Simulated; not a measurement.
**ZnH2O2: band gap under strain**

How does strain move the band edges of ZnH2O2 in the database structure, and do the functionals agree on it? States: +1.8 % equal strain in all directions.

The runs shown are made with an electronic-structure code. PAW datasets, plane waves. The values are computed, spin-unpolarised, and not measurements.

**1. The cell**

The unstrained cell was relaxed with r2SCAN+rVV10; in each strained cell the atoms were relaxed again with r2SCAN+rVV10. Names of k-points are those of the unstrained zone, where strain can split equivalent points. First state: +1.8 % equal strain in all directions.

Space group P-3m1 (No. 164), trigonal; conventional cell a = 3.233 Å, c = 4.608 Å, 8.34 Å³ an atom. Around Zn lie 6 O at 2.13 Å; around H lie 1 O at 0.97 Å; around O lie 1 H at 0.97 Å.

The structure in full:

```cif
data_structure
_symmetry_space_group_name_H-M 'P-3m1'
_symmetry_Int_Tables_number 164
_cell_length_a 3.2329
_cell_length_b 3.2329
_cell_length_c 4.6076
_cell_angle_alpha 90.000
_cell_angle_beta 90.000
_cell_angle_gamma 120.000
_cell_volume 41.70
loop_
_atom_site_label
_atom_site_type_symbol
_atom_site_symmetry_multiplicity
_atom_site_Wyckoff_symbol
_atom_site_fract_x
_atom_site_fract_y
_atom_site_fract_z
_atom_site_occupancy
Zn1 Zn 1 a 0.00000 0.00000 0.00000 1
H1 H 2 d 0.66667 0.33333 0.56949 1
O1 O 2 d 0.66667 0.33333 0.77896 1
```

From earlier runs on the unstrained cell: PBE 2.61 eV, r2SCAN 3.20 eV, HSE06 4.56 eV; a = 3.174 Å, c = 4.524 Å.

**2. +1.8 % equal strain in all directions: PBE**

The input, input.yaml:

```yaml
crystal:
  lattice:
    - [3.2328607647, 0.0, 0.0]
    - [-1.6164303823, 2.7997395491, 0.0]
    - [0.0, 0.0, 4.6076417111]
  atoms:
    - { symbol: Zn, position: [0.0, 0.0, 0.0] }
    - { symbol: H, position: [0.6666666667, 0.3333333333, 0.5694856407] }
    - { symbol: H, position: [0.3333333333, 0.6666666667, 0.4305143593] }
    - { symbol: O, position: [0.6666666667, 0.3333333333, 0.7789595314] }
    - { symbol: O, position: [0.3333333333, 0.6666666667, 0.2210404686] }
kpoints:
  mp_grid: { grid: [12, 12, 6] }
  band_path:
    path:
      - [0.0, 0.0, 0.0]
      - [0.5, 0.0, 0.0]
      - [0.3333333333, 0.3333333333, 0.0]
      - [0.0, 0.0, 0.5]
      - [0.5, 0.0, 0.5]
      - [0.3333333333, 0.3333333333, 0.5]
      - [0.0, 0.5, 0.0]
    npoints: 1
hamiltonian:
  xc: pbe
scf:
  occupations: { method: fermi_dirac, width: 0.02 }
  n_extra_bands: 5
output:
  forces: true
  stress: true
  eigenvalues: true
```

On the command line:

```
> dft run input.yaml --threads 4 --pin off --max-ram 4608MiB --backend cpu --events-out ev --progress --plain --runs-dir out
```

After this run come: +1.8 % equal strain in all directions: r2SCAN; +1.8 % equal strain in all directions: HSE06.

**Question.** What will these runs give?

The runs gave:

Least gap in eV (negative: overlap), with the change from the unstrained cell in brackets:

| state | volume change (%) | PBE | r2SCAN | HSE06 |
| --- | --- | --- | --- | --- |
| +1.8 % equal strain in all directions | +5.6 | 2.44 (-0.17) | 3.02 (-0.18) | 4.35 (-0.21) |

In words: The HSE06 gap moves by -0.203 eV under +1.8 % equal strain in all directions. PBE and HSE06 differ by 1.95 eV on the unstrained gap, and by at most 0.04 eV on its change: the two disagree on the size of the gap but agree on its response to strain.

Wall time of the runs with 5 atoms in the input: PBE single point (2 runs), 2.5 to 2.6 s each; r2SCAN single point (2 runs), 6 to 6.1 s each; HSE06 single point (2 runs), 44 to 46 s each. They ran on 4 threads of Arm Neoverse N1. The times give a sense of scale, and aren't a controlled comparison. The hosts were shared with other jobs. The program was a development build.
